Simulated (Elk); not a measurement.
Rb: Fourier components of the all-electron density

```yaml
crystal:
  lattice:
    - [-2.53413, 2.53413, 3.72485]
    - [2.53413, -2.53413, 3.72485]
    - [2.53413, 2.53413, -3.72485]
  atoms:
    - { symbol: Rb, position: [0.00000, 0.00000, 0.00000] }
```

The cell is the one relaxed in the Materials Project (mp-975519), not relaxed further here; entries there can be hypothetical.

The calculation used DFT, PBE, all-electron APW+lo, Dirac cores, scalar-relativistic bands in Elk 11.2.3 with local patches.

Numerical set-up: a Γ-centred 8×8×8 k mesh, Fermi–Dirac smearing of 0.0272 eV, R·Kmax = 8 on the mean sphere radius, lmax = 10, no spin polarisation; local orbitals for empty d or f shells were added to the species files; no run of a second program bears this one out, and levels, gaps and moments can depend on Elk's basis and start.

|F| is in electrons for the cell listed above (1 atom), for atoms at rest (no thermal factor, no anomalous dispersion); h k l refer to that cell's reciprocal vectors, one member of each set of equal d and |F|.

(1) List the first reflections with d and |F|.

(2) What is F(000)?

Answers

(1) 
| h k l | count | d (Å) | sin θ/λ (1/Å) | F modulus (e) |
| --- | --- | --- | --- | --- |
| 1 0 0 | 8 | 4.1904 | 0.119 | 33.04 |
| 1 1 -1 | 2 | 3.7249 | 0.134 | 32.39 |
| 1 -1 0 | 4 | 3.5838 | 0.140 | 32.16 |
| 0 2 -1 | 8 | 2.5826 | 0.194 | 29.68 |
| 1 -1 -1 | 4 | 2.5341 | 0.197 | 29.51 |
| 2 1 -1 | 8 | 2.2300 | 0.224 | 28.29 |
| 2 -1 0 | 16 | 2.1684 | 0.231 | 28.00 |
| 2 0 0 | 8 | 2.0952 | 0.239 | 27.65 |
| 2 2 -2 | 2 | 1.8624 | 0.268 | 26.39 |
| 0 0 2 | 4 | 1.7919 | 0.279 | 25.97 |
| 2 1 0 | 16 | 1.6741 | 0.299 | 25.21 |
| 2 2 -1 | 8 | 1.6526 | 0.303 | 25.07 |
| 2 -1 1 | 8 | 1.6476 | 0.303 | 25.03 |
| 1 1 1 | 8 | 1.6148 | 0.310 | 24.81 |
| 2 -2 -1 | 8 | 1.6027 | 0.312 | 24.72 |
| 1 3 -1 | 8 | 1.5007 | 0.333 | 23.98 |
| 3 -1 -2 | 16 | 1.4722 | 0.340 | 23.77 |
| 3 2 -3 | 8 | 1.4295 | 0.350 | 23.43 |
| 0 3 0 | 8 | 1.3968 | 0.358 | 23.17 |
| 3 -2 0 | 16 | 1.3813 | 0.362 | 23.05 |

(2) The number of electrons in the cell, 37.

The Elk run behind this took 3.3 min of wall time on one thread of Arm Neoverse N1. The command was `OMP_NUM_THREADS=1 elk`. The host was shared with other jobs.
